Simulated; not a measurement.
# MnPt3: tests of the settings

The task here is to estimate one member of a computed series from the others.

Program: an electronic-structure code. Level of theory: DFT PBEsol, scalar-relativistic, plane waves, PAW for the base; runs at other levels say so in their headings and inputs. These are calculated values, not measurements.

## The structure to begin with

It takes space group Pm-3m (No. 221, cubic). The conventional cell has a = 3.897 Å, b = 3.897 Å, c = 3.897 Å, α = 90.00°, β = 90.00°, γ = 90.00°. Mn (site symmetry m-3m) has 12 Pt at 2.76 Å in its first shell of neighbours. Pt (site symmetry 4/mmm) is surrounded by 4 Mn at 2.76 Å and 8 Pt at 2.76 Å.

As a file:

```
Mn Pt
1.0
     3.89700    0.00000    0.00000
     0.00000    3.89700    0.00000
     0.00000    0.00000    3.89700
Mn Pt
1 3
Cartesian
  0.0000 0.0000 0.0000
  0.0000 1.9485 1.9485
  1.9485 0.0000 1.9485
  1.9485 1.9485 0.0000
```

Source of the structure: the Crystallography Open Database. It is taken as it stands there.

## The base input

input.yaml

```yaml
crystal:
  lattice:
    - [3.897, 0.0, 0.0]
    - [0.0, 3.897, 0.0]
    - [0.0, 0.0, 3.897]
  atoms:
    - { symbol: Mn, position: [0.0, 0.0, 0.0], spin: 4.1 }
    - { symbol: Pt, position: [0.0, 0.5, 0.5], spin: 0.13 }
    - { symbol: Pt, position: [0.5, 0.0, 0.5], spin: 0.13 }
    - { symbol: Pt, position: [0.5, 0.5, 0.0], spin: 0.13 }
basis:
  ecutwfc: 420
kpoints:
  mp_grid: { grid: [12, 12, 12] }
hamiltonian:
  xc: pbesol
scf:
  occupations: { method: gaussian, width: 0.1 }
output:
  forces: true
  stress: true
  eigenvalues: true
  populations: true
magnetization:
  spin_polarized: true
```

Its results, from an earlier run: -10255.3620 eV/atom at zero smearing, pressure -4.43 GPa, largest force 0.000 eV/Å, no gap on the mesh, site moments Mn +3.73, Pt +0.15 (×3) μB, in 11 SCF cycles and 81 s.

The first run:

input.yaml

```yaml
crystal:
  lattice:
    - [3.897, 0.0, 0.0]
    - [0.0, 3.897, 0.0]
    - [0.0, 0.0, 3.897]
  atoms:
    - { symbol: Mn, position: [0.0, 0.0, 0.0], spin: 4.11 }
    - { symbol: Pt, position: [0.0, 0.5, 0.5], spin: 0.16 }
    - { symbol: Pt, position: [0.5, 0.0, 0.5], spin: 0.16 }
    - { symbol: Pt, position: [0.5, 0.5, 0.0], spin: 0.16 }
basis:
  ecutwfc: 420
kpoints:
  mp_grid: { grid: [12, 12, 12] }
hamiltonian:
  xc: lda
scf:
  occupations: { method: gaussian, width: 0.1 }
output:
  forces: true
  stress: true
  eigenvalues: true
  populations: true
  write_density: true
  write_potential: true
  elf: true
  volumetric_format: npy
magnetization:
  spin_polarized: true
relax:
  adjacent_minimum: "off"
  f_tol: 0.01
  max_steps: 60
  cell: { stress_tol: 0.05 }
```

Run with:

```console
dft run input.yaml --threads 1 --pin off --max-ram 2560MiB --backend cpu --events-out ev --progress --plain --runs-dir out
```

Steps of the session up to this table: Relaxation, functional: LDA; Relaxation, functional: PBEsol; Relaxation, functional: PBE; Relaxing with functional r2SCAN.

One table of the session follows, with a row left open; its other results are not shown here.

It belongs to the step «What the functional of a full relaxation changes». 

| functional | a (Å) | volume (Å³/atom) |
| --- | --- | --- |
| LDA | 3.842 | 14.18 |
| PBEsol | 3.873 | 14.52 |
| PBE | 3.927 | 15.14 |
| r2SCAN | ? | ? |

Q: Estimate the row for r2SCAN from the others.

**Answer.** a (Å): 3.909; volume (Å³/atom): 14.94. In the column «a (Å)» it lies between PBEsol (3.873) and PBE (3.927).

Caveats from the session: The reported cell holds thermal expansion and zero-point motion, which these runs lack, so a slightly small volume is expected. The magnetic state reached may not be the lowest one.

Wall-clock times with 4 atoms in the input, where recorded: PBEsol single point, 39 s; PBEsol cell relaxation, 5.3 min; PBE cell relaxation, 5.3 min; LDA cell relaxation, 6.7 min; r2SCAN cell relaxation, 12 min. They ran on one thread of Arm Neoverse V1 or Intel Xeon at 2.5 GHz (Skylake/Cascade Lake). Each time covers all that its run computed. The hosts were shared with other jobs. The program was a development build.
